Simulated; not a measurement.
The system is CuO (Tenorite).

```
CELL_PARAMETERS angstrom
2.34185 -1.71130 0.00000
2.34185 1.71130 0.00000
-0.85003 0.00000 5.05787
ATOMIC_POSITIONS crystal
Cu 0.50000 0.00000 0.50000
Cu 0.00000 0.50000 0.00000
O 0.41840 0.58160 0.75000
O 0.58160 0.41840 0.25000
```

Program: an electronic-structure code. Alike in all runs: task band structure; potentials or basis built-in PAW; no spin polarisation; cell as given; k mesh 10 × 10 × 5; cutoff (eV) 420; smearing fermi-dirac 0.05 eV.

Task: Order these runs on this cell by their pressure, lowest first.
A. level PBEsol
B. level RPBE
C. level revPBE

Result: A (-2.7 GPa), C (9.8 GPa), B (11.3 GPa).

Caveats: the run has no spin polarisation; the PAW data sets come from PBE, with cores solved anew for the run's functional, which leaves a small shift of forces and pressure.

Runs at the PBE level aren't shown here.

Run times: 3 timed runs behind this (inputs of 4 atoms) took 16 to 19 s of wall time each, on 2 threads of Intel Xeon at 2.5 GHz (Skylake/Cascade Lake). The hosts were shared, so the times are rough. The program was a development build.
